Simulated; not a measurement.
Crystal: LaSi2.

```
La Si
1.0
    -2.14050    2.14050    6.87500
     2.14050   -2.14050    6.87500
     2.14050    2.14050   -6.87500
La Si
2 4
Cartesian
  0.0000 2.1405 3.4375
  0.0000 0.0000 0.0000
  0.0000 0.0000 8.0300
  2.1405 0.0000 4.5925
  2.1405 0.0000 2.2825
  0.0000 0.0000 5.7200
```

```yaml
Program: an electronic-structure code
Task: single point
Functional: PBE
Potentials_or_basis: built-in PAW
Cutoff: "420 eV (not typed: the program's choice for these potentials)"
k_mesh: 9 × 9 × 9
Occupations: fermi-dirac, width 0.05 eV
Spin: no spin polarisation
```

On this cell: pressure 3.1 GPa; largest force 0.274 eV/Å; band gap on the k mesh none (metal or under the smearing width).

The same run follows on a disturbed copy (atoms moved at random, drawn with an rms of 0.05 Å):

```
La Si
1.0
    -2.14050    2.14050    6.87500
     2.14050   -2.14050    6.87500
     2.14050    2.14050   -6.87500
La Si
2 4
Direct
  0.73894 0.25545 0.50420
  0.00111 0.01475 0.01915
  0.57938 0.57703 0.98776
  0.33545 0.83726 0.50444
  0.17105 0.67071 0.50843
  0.40001 0.40450 0.97864
```

**Question.** What does the disturbed cell give?

**Answer.** The energy (extrapolated to zero smearing) moves by +11.4 meV/atom; pressure 3.3 GPa; largest force 0.611 eV/Å; band gap on the k mesh none (metal or under the smearing width).

Forces on the atoms (eV/Å):
```
La  -0.295  0.137  0.381
La  -0.551 -0.250  0.048
Si   0.385  0.316 -0.198
Si  -0.297 -0.025  0.145
Si   0.186 -0.355 -0.462
Si   0.573  0.177  0.086
```

Stress tensor (GPa, compression positive):
```
 3.58  0.07  0.18
 0.07  2.88 -0.22
 0.18 -0.22  3.58
```

Of two timed runs behind this (PBE single point; inputs of 6 atoms), the shorter took 7.6 s of wall time and the longer 48 s, on 2 threads of Arm Neoverse V2. Launch command: `dft run input.yaml --threads 2 --pin off --max-ram 5120MiB --backend cpu --events-out ev --progress --plain --runs-dir out`. The hosts were shared, and the program was a development build.
